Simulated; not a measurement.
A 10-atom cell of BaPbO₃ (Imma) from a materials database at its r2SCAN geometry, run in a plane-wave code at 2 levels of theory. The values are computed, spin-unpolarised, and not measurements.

The HSE06 input:
```yaml
crystal:
  lattice:
    - [-3.0230489915, 4.2678937329, 3.0589292864]
    - [3.0230489915, -4.2678937329, 3.0589292864]
    - [3.0230489915, 4.2678937329, -3.0589292864]
  atoms:
    - { symbol: Ba, position: [0.7453046355, 0.9953046355, 0.75] }
    - { symbol: Ba, position: [0.2546953645, 0.0046953645, 0.25] }
    - { symbol: Pb, position: [0.5, 0.5, 0.0] }
    - { symbol: Pb, position: [0.0, 0.5, 0.5] }
    - { symbol: O, position: [0.7139427327, 0.5, 0.7139427327] }
    - { symbol: O, position: [0.1851746053, 0.4351746053, 0.75] }
    - { symbol: O, position: [0.8148253947, 0.5648253947, 0.25] }
    - { symbol: O, position: [0.7139427327, 0.0, 0.2139427327] }
    - { symbol: O, position: [0.2860572673, 0.5, 0.2860572673] }
    - { symbol: O, position: [0.2860572673, 0.0, 0.7860572673] }
kpoints:
  mp_grid: { grid: [4, 4, 4] }
  band_path:
    path:
      - [0.0, 0.0, 0.0]
      - [0.5, -0.5, 0.5]
      - [0.3754305091, -0.3754305091, 0.6245694909]
      - [-0.3754305091, 0.3754305091, 0.3754305091]
      - [0.3784256253, 0.3784256253, -0.3784256253]
      - [0.6215743747, -0.3784256253, 0.3784256253]
      - [0.0, 0.5, 0.0]
      - [0.25, 0.25, 0.25]
      - [0.5, 0.0, 0.0]
      - [-0.015625, 0.015625, -0.015625]
    npoints: 1
hamiltonian:
  xc: hse06
scf:
  occupations: { method: fixed }
  n_extra_bands: 6
output:
  forces: true
  stress: true
  eigenvalues: true
  write_density: true
  write_potential: true
  elf: true
  volumetric_format: npy
```

Main results, then, where recorded, the levels near the gap in eV from the Fermi energy (columns number the bands from 0), one row a point of the path (Γ, X, F₀, Σ₀, Λ₀, G₀, R, W, S, Γ–X (0.03)):
```
Crystal: 10 atoms, lattice volume = 157.866 Å³
Symmetry: 8 space group operations
Space group: Imma (ITA 74)
```
```
Basis set: ecut = 420 eV, 3115 PW (Γ)
Bands: 48, of which v1, the nominal top of the filled ones, is band 42 counted from 1 (41 counted from 0)
k-points: 18 of 64
Exchange kernel: α = 0.2500, screened, ω = 0.2079 Å⁻¹, Wigner–Seitz truncation, v(0) = 1046.6783 eV·Å³, q-mesh 4×4×4
hybrid outer 1: dexx = +5.274e-2 eV, tail = 8.71e-5 eV
hybrid outer 2: dexx = +1.021e-6 eV, tail = 1.98e-8 eV, Δε = 2.77e-3 eV, ΔF = 3.26e-3 eV/Å
Free energy (F): -39133.637078 eV
Fermi energy:    8.164658 eV
--- Forces (eV/Å), atoms counted from 1 ---
  atom   1  Ba      0.00000      0.00000    -0.02328
  atom   2  Ba      0.00000      0.00000      0.02328
  atom   3  Pb      0.00000      0.00000      0.00000
  atom   4  Pb      0.00000      0.00000      0.00000
  atom   5  O       0.00000      0.01845      0.00000
  atom   6  O       0.00000      0.00000      0.01012
  atom   7  O       0.00000      0.00000    -0.01012
  atom   8  O       0.00000      0.01845      0.00000
  atom   9  O       0.00000    -0.01845      0.00000
  atom  10  O       0.00000    -0.01845      0.00000
--- Stress (GPa, compression-positive) ---
       -1.700338       0.000000       0.000000
        0.000000      -1.821417       0.000000
        0.000000       0.000000      -2.096022
  P = ⅓ Tr σ = -1.8726 GPa (-18.726 kbar)
```
```tsv
band_38	band_39	band_40	band_41	band_42	band_43	band_44
-0.673	-0.593	-0.086	0.000	0.500	6.060	6.377
-1.161	-1.039	-0.487	-0.006	4.105	6.273	7.934
-1.118	-0.974	-0.736	-0.388	4.421	5.123	8.072
-1.118	-0.974	-0.736	-0.388	4.421	5.123	8.072
-1.022	-0.992	-0.759	-0.282	4.403	5.098	8.050
-1.022	-0.992	-0.759	-0.282	4.403	5.098	8.050
-1.075	-1.069	-0.344	-0.062	4.220	6.257	7.582
-0.865	-0.865	-0.611	-0.611	4.865	4.865	8.343
-0.717	-0.694	-0.596	-0.555	3.696	3.765	7.712
-0.673	-0.592	-0.092	0.000	0.505	6.063	6.378
```

HSE06 gives a direct gap of 0.50 eV at Γ.

Task: In the first input these blocks are replaced (the band path and keys that only write files left aside):
```yaml
hamiltonian:
  xc: pbe0
```
What comes out?

Result:
```
Basis set: ecut = 420 eV, 3115 PW (Γ)
Bands: 48, of which v1, the nominal top of the filled ones, is band 42 counted from 1 (41 counted from 0)
k-points: 18 of 64
hybrid outer 1: dexx = +7.978e-2 eV, tail = 1.34e-4 eV
hybrid outer 2: dexx = +5.286e-6 eV, tail = 3.37e-8 eV, Δε = 3.58e-3 eV, ΔF = 3.71e-3 eV/Å
Free energy (F): -39126.054588 eV
Fermi energy:    7.785185 eV
--- Forces (eV/Å), atoms counted from 1 ---
  atom   1  Ba      0.00000      0.00000    -0.02063
  atom   2  Ba      0.00000      0.00000      0.02063
  atom   3  Pb      0.00000      0.00000      0.00000
  atom   4  Pb      0.00000      0.00000      0.00000
  atom   5  O       0.00000      0.02284      0.00000
  atom   6  O       0.00000      0.00000      0.01569
  atom   7  O       0.00000      0.00000    -0.01569
  atom   8  O       0.00000      0.02284      0.00000
  atom   9  O       0.00000    -0.02284      0.00000
  atom  10  O       0.00000    -0.02284      0.00000
--- Stress (GPa, compression-positive) ---
       -1.901572       0.000000       0.000000
        0.000000      -2.035263       0.000000
        0.000000       0.000000      -2.286278
  P = ⅓ Tr σ = -2.0744 GPa (-20.744 kbar)
```
```tsv
band_38	band_39	band_40	band_41	band_42	band_43	band_44
-0.688	-0.605	-0.085	0.000	1.106	6.790	7.108
-1.180	-1.058	-0.503	-0.007	4.857	7.052	8.677
-1.134	-0.990	-0.753	-0.392	5.173	5.884	8.821
-1.134	-0.990	-0.753	-0.392	5.173	5.884	8.821
-1.042	-1.011	-0.774	-0.287	5.155	5.858	8.798
-1.042	-1.011	-0.774	-0.287	5.155	5.858	8.798
-1.095	-1.088	-0.357	-0.061	4.973	7.038	8.325
-0.877	-0.877	-0.623	-0.623	5.624	5.624	9.092
-0.723	-0.703	-0.603	-0.564	4.431	4.501	8.454
-0.689	-0.604	-0.091	0.000	1.112	6.794	7.110
```
The PBE0 gap is direct at Γ: 1.11 eV. With the atoms held, the mean pressure is -2.1 GPa (compression positive). (The program warns that its thresholds are loose for a hybrid's stress.)

Totals of different functionals can't be compared.

Spin-orbit coupling is left out; in compounds of Pb, Bi, Tl or Hg it can lower a gap by up to about 1 eV, split its edges or invert the bands.

The meshes of the hybrids are coarse, so their gaps aren't converged to the digits shown.

Wall time of the runs with 10 atoms in the input: PBE band structure, 30 s; PBE relaxation, 2.1 min; r2SCAN relaxation, 3 min; PBE0 single point, 7 min; HSE06 single point, 11 min. They ran on 4 threads of Intel Xeon at 2.5 GHz (Skylake/Cascade Lake). Launch command: `dft run input.yaml --threads 4 --pin off --max-ram 6451MiB --backend cpu --events-out ev --progress --plain --runs-dir out`. This isn't a like-for-like benchmark. The hosts were shared with other jobs. The program was a development build.
